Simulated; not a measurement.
**SnS2: from supercell energies to defect levels (Se on the S site)**

Computed with an electronic-structure code, DFT PBE, scalar-relativistic, plane waves, PAW. Settings: 420 eV cutoff, 2×2×2 k-mesh, shifted by half a step, Gaussian smearing of 0.01 eV, collinear spin in charge +1, -1 alone.

Host crystal, relaxed:

```yaml
crystal:
  lattice:
    - [3.70312, 0.00000, 0.00000]
    - [-1.85156, 3.20700, 0.00000]
    - [0.00000, 0.00000, 6.82768]
  atoms:
    - { symbol: Sn, position: [0.00000, 0.00000, 0.00000] }
    - { symbol: S, position: [0.33333, 0.66667, 0.21645] }
    - { symbol: S, position: [0.66667, 0.33333, 0.78355] }
```

The Se on the S site was set at (0.333, 0.667, 0.216) of the host cell, in a supercell of 27 sites (730 Å³), relaxed at fixed cell in each charge q, from a start with the atoms near it displaced at random. The host's Kohn–Sham gap is 1.53 eV and its static dielectric constant 12.3 (mean). For each charge: the supercell's free energy over the neutral one with q electrons exchanged at the valence band top, F(q) − F(0) + qE_v; the image-charge term; and the term that aligns the potential far from the defect with the host's.

```json
{"q": "+1", "F(q) − F(0) + qE_v (eV)": "-0.227", "image charge (eV)": "0.218", "alignment (eV)": "0.010"}
{"q": "0", "F(q) − F(0) + qE_v (eV)": "0.000", "image charge (eV)": "0.000", "alignment (eV)": "0.000"}
{"q": "-1", "F(q) − F(0) + qE_v (eV)": "1.684", "image charge (eV)": "0.218", "alignment (eV)": "-0.247"}
```

Q: Add the terms and find the levels between neighbouring charges, ε(q/q′) = [A(q′) − A(q)]/(q − q′), with and without the two corrections.

A: A(q): 0.001 eV for +1, 0.000 eV for 0, 1.655 eV for -1.
```tsv
level	corrected (eV over E_v)	uncorrected (eV)
(+1/0)	0.00	0.23
(0/-1)	1.65	1.68
```

As a check, a point charge in a simple cubic cell of this volume has q²αe²/(2εL) = 0.184 q² eV (e² = 14.40 eV Å, α = 2.837, L = 9.00 Å); the shape of the real cell and the anisotropy of ε can change it somewhat. The term grows as q², so it pushes donor levels down and acceptor levels up. The program doubts the alignment for q = +1, -1, so levels beside it are uncertain by about that term.

Q: Which of these charges is lowest with the Fermi level at the valence band top, at mid-gap and at the conduction band bottom?

A: The line A(q) + qE_F that lies lowest gives the charge: 0 at E_F = 0.00 eV, 0 at E_F = 0.77 eV, 0 at E_F = 1.53 eV. (+1/0) and (0/-1) fall outside this Kohn–Sham gap, so the change of charge isn't reached within it; the real gap is usually wider and may hold a localised level, while a level that comes from a carrier in the host's bands only marks the band edge and moves with it. In charge -1 the cell has partly filled levels, from a carrier spread over the host's bands, a defect level that the small cell broadens into a band, or a degenerate defect level, so the levels beside it are doubtful. In charge -1 the extra carrier may sit in the host's bands, sampled away from their edge; a term of -0.12 eV would put the level beside it at that edge (it also undoes corrections that don't apply to a spread carrier) and isn't included above. Without the alignment that the program doubts, the level (+1/0) would lie at 0.01 eV, inside the gap, so these runs don't decide whether the defect changes charge there. Charges beyond those computed could lie lower near the band edges.

Q: The neutral defect forms at 0.10 eV with atoms taken from and returned to the elements. What are the formation energies at those three Fermi levels, and what share of sites would hold the defect at 1200 K with E_F at mid-gap, if the host still stood at that temperature?

A: E_f = E_f(0) + A(q) + qE_F = 0.10, 0.10, 0.10 eV. With E_f this low the dilute formula fails: it would go in as a solid solution, not as isolated defects, or these chemical potentials lie outside the host's range of stability. Both elements stand at their elemental potentials, a limit that the host or competing compounds often put out of reach. The small cell and the narrow Kohn–Sham gap leave errors of tenths of an eV or more.

Cost: 7 of the runs behind this (inputs of 2 to 32 atoms) needed 3.7 s to 16 min of wall time each (median 25 s), on 1 to 10 threads of various Intel Xeon processors (where recorded). For example: PBE single point, 3.7 s on 4 threads; PBE relaxation (3 runs), 2.6 to 16 min each on 4 threads. Launch command of the longest: `dft run input.yaml --threads 4 --pin off --max-ram 10240MiB --backend cpu --events-out ev --progress --plain --runs-dir out`. The times give a sense of scale, and aren't a controlled comparison. Some machines were shared, and the program was a development build.
